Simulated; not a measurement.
# MnSb: the effect of functional

MnSb:

```
Sb Mn
1.0
     4.15000    0.00000    0.00000
    -2.07500    3.59401    0.00000
     0.00000    0.00000    5.78000
Sb Mn
2 2
Direct
  0.66667 0.33333 0.75000
  0.33333 0.66667 0.25000
  0.00000 0.00000 0.50000
  0.00000 0.00000 0.00000
```

Alike in all runs:

| Quantity | Value |
| --- | --- |
| Program | unnamed code |
| Task | band structure |
| Potentials or basis | all-electron LAPW, scalar-relativistic |
| Basis error allowed | 0.002 eV/atom |
| k mesh | 7 × 7 × 5 |
| Occupations | fermi-dirac, width 0.05 eV |
| Spin | collinear spin, ferromagnetic start |
| Starting moments | [0.0, 0.0, 4.0, 4.0] μB |

**Question.** One run gave: pressure -7.1 GPa; moment 6.70 μB. Which functional did it use?
A. r2SCAN
B. LDA
C. PBE
D. PBEsol

**Answer.** D.

| functional | cutoff | pressure (GPa) | moment (μB) |
| --- | --- | --- | --- |
| PBEsol | 223 eV (chosen from the basis error) | -7.1 | 6.70 |
| LDA | 223 eV (chosen from the basis error) | -10.6 | 6.51 |
| r2SCAN | 222 eV (chosen from the basis error) | 0.4 | 7.48 |
| PBE | 222 eV (chosen from the basis error) | -3.2 | 6.71 |

Caveats: only a ferromagnetic start was run, and an antiferromagnetic order may lie lower in energy.

Wall time of the runs with 4 atoms in the input: LDA band structure, 26 s; PBEsol band structure, 27 s; PBE band structure, 28 s; r2SCAN band structure, 36 s. They ran on 4 threads of Arm Neoverse V2. The times give a sense of scale, and aren't a controlled comparison. The hosts were shared, so the times are rough. The program was a development build.
